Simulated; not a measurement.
## MgO: predicting SCF behaviour

The cell (2 atoms) is MgO as an experimental structure (space group Fm-3m). Source: COD entry 9006458; the sample's temperature and pressure aren't taken into account, and it need not be the stable phase.

```xyz
2
Lattice="0.0000 2.1159 2.1159 2.1159 0.0000 2.1159 2.1159 2.1159 0.0000" Properties=species:S:1:pos:R:3 pbc="T T T"
Mg    0.0000    0.0000    0.0000
O     2.1159    2.1159    2.1159
```

Atoms are numbered from 1 in the order listed.

Theory: DFT, r2SCAN, PAW, plane waves, scalar-relativistic.

```yaml
Plane-wave_cutoff: 500 eV
k-point_mesh: 8×8×8 (Γ-centred)
Occupations: Fermi–Dirac smearing, 0.02 eV
Spin: off
```

The starting density is a sum of atomic densities corrected by a trained network, so it is already close to self-consistency.

Gaps of semilocal functionals run low against measured ones.

Default run: converged in 6 iterations, with a gap of 5.49 eV on the k-mesh. The search for lower states is off, and runs that name a mixer don't switch to direct minimisation.

Q: Outcome with Broyden, β 1.0, history 3, no preconditioner (limit 60 iterations)?

A: Converged in 6 iterations: the same free energy.

Q: Outcome with Broyden, β 0.5, history 4, no preconditioner (limit 60 iterations)?

A: Converged in 6 iterations: the same free energy.

Q: Outcome with 0 bands beyond the filled ones (limit 60 iterations)?

A: Input refused. inconsistent input (scf.n_extra_bands, scf.occupations.method): n_bands = 8 leaves no empty band above the 8 bands per channel that the deck's 16 electrons occupy, and the occupations search for the Fermi level (a smearing at a finite width, or tetrahedra): [...]

Q: What happens with iteration limit 8?

A: Converged in 6 iterations: the same free energy.

Q: Rank these settings by the iterations they needed, fewest first.
A. Anderson, β 0.2, history 4, no preconditioner
B. Broyden, β 1.0, history 3, no preconditioner
C. Broyden, β 0.3, preconditioner Kerker scaled by the density of states

A: B (6), C (7), A (8).

Time and hardware: 6 of the runs behind this (inputs of 2 atoms) took 2 to 2.4 s of wall time each (median 2.3 s), on 2 threads of Intel Xeon at 2.5 GHz (Skylake/Cascade Lake). Launch command: `dft run input.yaml --threads 2 --pin off --max-ram 5120MiB --backend cpu --events-out ev --progress --plain --runs-dir out`. The hosts were shared, so the times are rough. The program was a development build.
